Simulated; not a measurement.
**Bi2O3 under changes of volume**

One of the cells (15.245 Å³/atom); the others are scaled copies at fixed shape and fractional positions:

```
Bi O
1.0
     3.85352    0.00000    0.00000
    -1.92676    3.33725    0.00000
     0.00000    0.00000    5.92726
Bi O
2 3
Direct
  0.33333 0.66667 0.24352
  0.66667 0.33333 0.75648
  0.00000 0.00000 0.00000
  0.33333 0.66667 0.63152
  0.66667 0.33333 0.36848
```

Measurements of this composition are mostly on another form, of space group No. 14.

```yaml
Program: an electronic-structure code
Functional: PBEsol
Potentials_or_basis: all-electron LAPW, scalar-relativistic
Cutoff: 302 eV (chosen from the basis error)
Basis_error_allowed: 0.002 eV/atom
k_mesh: 8 × 8 × 5
Occupations: fermi-dirac, width 0.05 eV
Spin: no spin polarisation
```

```csv
volume (Å³/atom),energy over the lowest point (meV/atom),pressure (GPa),gap on the mesh (eV),largest force (eV/Å)
14.330,23.56,9.4,1.26,0.632
14.635,?,?,?,?
14.940,1.67,2.4,1.25,0.245
15.245,0.00,-0.6,1.24,0.073
15.550,3.67,-3.2,1.23,0.087
15.855,12.11,-5.6,1.22,0.235
16.160,24.82,-7.7,1.20,0.372
```

**Question.** What does the run at 14.635 Å³/atom give?

**Answer.** Energy over the lowest point 9.29 meV/atom; pressure 5.7 GPa; gap on the mesh 1.25 eV; largest force 0.431 eV/Å.

Worked out: A Birch-Murnaghan fit of order 3 (a polynomial in V^(-2/3)) to the other rows has its minimum at 15.18 Å³/atom with B0 = V·E''(V) = 142 GPa and B' = 4.5 at fixed shape and positions, which overstates the stiffness. It gives 9.29 meV/atom at 14.635 Å³/atom, against the run's 9.29, and -dE/dV = 5.7 GPa, against 5.7. A parabola through the other rows of the gap, of slope -0.234 eV per unit of ln V there, gives 1.26 eV, against the run's 1.25.

Energies are extrapolated to zero smearing.

Caveats: spin-orbit coupling is left out, which as a rule narrows the gap of such compounds by several tenths of an eV; an odd mesh through Γ misses points on the zone boundary, where band edges often lie.

The runs don't all hold the same shells in valence.

Time and hardware: 7 timed runs behind this (PBEsol single point; inputs of 5 atoms) needed 16 to 17 s of wall time each (median 17 s), on 4 threads of Arm Neoverse V1. Launch command: `dft run input.yaml --threads 4 --pin off --max-ram 12288MiB --backend cpu --events-out ev --progress --plain --runs-dir out`. The hosts were shared, so the times are rough. The program was a development build.
